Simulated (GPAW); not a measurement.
NbC (Niobocarbide):

```
Nb C
1.0
     0.00000    2.23455    2.23455
     2.23455    0.00000    2.23455
     2.23455    2.23455    0.00000
Nb C
1 1
Direct
  0.00000 0.00000 0.00000
  0.50000 0.50000 0.50000
```

| Property | Result |
| --- | --- |
| Program | GPAW 26.7.0 |
| Task | relaxation of cell and atoms |
| Functional | BLYP |
| Dispersion | D3(BJ) |
| Potentials or basis | PAW data sets generated in the run's folder for this functional |
| Cutoff | 800 eV |
| Basis | pw |
| k mesh | 10 × 10 × 10 |
| Occupations | fermi-dirac, width 0.05 eV |
| Spin | no spin polarisation |

At the start: pressure -5.8 GPa; volume 11.16 Å³/atom.

Problem. How do energy, volume and symmetry change on relaxing?

Solution. Over 9 steps the energy falls by 3.7 meV/atom and the volume is 10.94 Å³/atom (-1.9 %); space group Fm-3m (No. 225, to 0.05 Å).

Step by step:
| step | energy change (eV) | largest force (eV/Å) | pressure (GPa) | volume (Å³) |
| --- | --- | --- | --- | --- |
| 1 | 0.0000 | 0.0000 | -5.78 | 22.32 |
| 2 | -0.0039 | 0.0000 | -4.04 | 22.18 |
| 3 | -0.0072 | 0.0000 | -0.98 | 21.95 |
| 4 | -0.0057 | 0.0000 | 2.53 | 21.71 |
| 5 | -0.0059 | 0.0000 | 2.33 | 21.72 |
| 6 | -0.0063 | 0.0000 | 1.93 | 21.75 |
| 7 | -0.0067 | 0.0000 | 1.39 | 21.79 |
| 8 | -0.0071 | 0.0000 | 0.73 | 21.83 |
| 9 | -0.0073 | 0.0000 | 0.03 | 21.88 |

Final structure:
```yaml
crystal:
  lattice:
    - [0.00000, 2.22003, 2.22003]
    - [2.22003, 0.00000, 2.22003]
    - [2.22003, 2.22003, 0.00000]
  atoms:
    - { symbol: Nb, position: [0.00000, 0.00000, 0.00000] }
    - { symbol: C, position: [0.50000, 0.50000, 0.50000] }
```

Caveat: the real-space grid changes only in steps as the cell moves; pairwise dispersion overbinds metals, which lowers pressure and volume.

Timing: the BLYP+D3(BJ) cell relaxation behind this (2 atoms in its input) needed 2.1 min on one thread of Intel Xeon Platinum 8488C (Sapphire Rapids). The host was shared with other jobs, which can slow a run.
